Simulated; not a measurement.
AlGaN2: generalised stacking fault

Method: DFT r2SCAN, scalar-relativistic, plane waves, PAW. The runs took a 500 eV cutoff, a Γ-centred 7×7×3 mesh and Gaussian smearing (0.05 eV). No spin polarisation. Energies are free energies at this smearing, counted from the undisturbed cell; pressure is positive in compression.

Reference structure (as given, not relaxed at this level; it stands at -0.4 GPa, and it needn't be the usual structure):

```yaml
crystal:
  lattice:
    - [-3.14088, 0.00000, 0.00000]
    - [0.00000, -3.14088, 0.00000]
    - [0.00000, 0.00000, 8.84768]
  atoms:
    - { symbol: Al, position: [0.50000, 0.50000, 0.81545] }
    - { symbol: Al, position: [0.50000, 0.50000, 0.31545] }
    - { symbol: Ga, position: [0.00000, 0.00000, 0.56545] }
    - { symbol: Ga, position: [0.00000, 0.00000, 0.06545] }
    - { symbol: N, position: [0.50000, 0.00000, 0.93458] }
    - { symbol: N, position: [0.50000, 0.00000, 0.43458] }
    - { symbol: N, position: [0.00000, 0.50000, 0.69632] }
    - { symbol: N, position: [0.00000, 0.50000, 0.19632] }
```

The cut lies on the cell's a–b face, a (0 0 1) plane (indices in the standard cell, whose axes needn't be the Cartesian ones shown) of area 9.87 Å², between layers 1.16 Å apart. Vector c is tilted by f times 1·a − 1·b (length 4.442 Å) with the atoms' Cartesian places fixed: one unrelaxed fault a cell.

```
     f  γ (mJ/m²) shear traction, the slope of γ along the slip (GPa) gap on the mesh (eV)
0.0000          0                                                  0.0                  3.35
0.0833        869                                                 44.8                  3.21
0.1667       2990                                                 63.2                  2.74
0.2500       5071                                                 44.8                  2.13
0.3333       6256                                                 21.7                  1.27
0.4167       6875                                                 12.9                  0.40
0.5000       7140                                                  0.0                  0.00
```

By symmetry 0.6667 repeats 0.3333, 0.8333 repeats 0.1667, 0.5833 repeats 0.4167, 0.7500 repeats 0.2500, 0.9167 repeats 0.0833 in energy, with the opposite slope along the path. Where the gap reads zero the k-mesh, chosen for the insulator, is on the coarse side.

Run times: 7 of the runs behind this (r2SCAN single point; inputs of 8 atoms) took 8.1 to 36 s of wall time each (median 27 s), on 2 threads of Arm Neoverse V1 or Arm Neoverse V2. Launch command: `dft run input.yaml --threads 2 --pin off --max-ram 5120MiB --backend cpu --events-out ev --progress --plain --runs-dir out`. The hosts were shared, and the program was a development build.
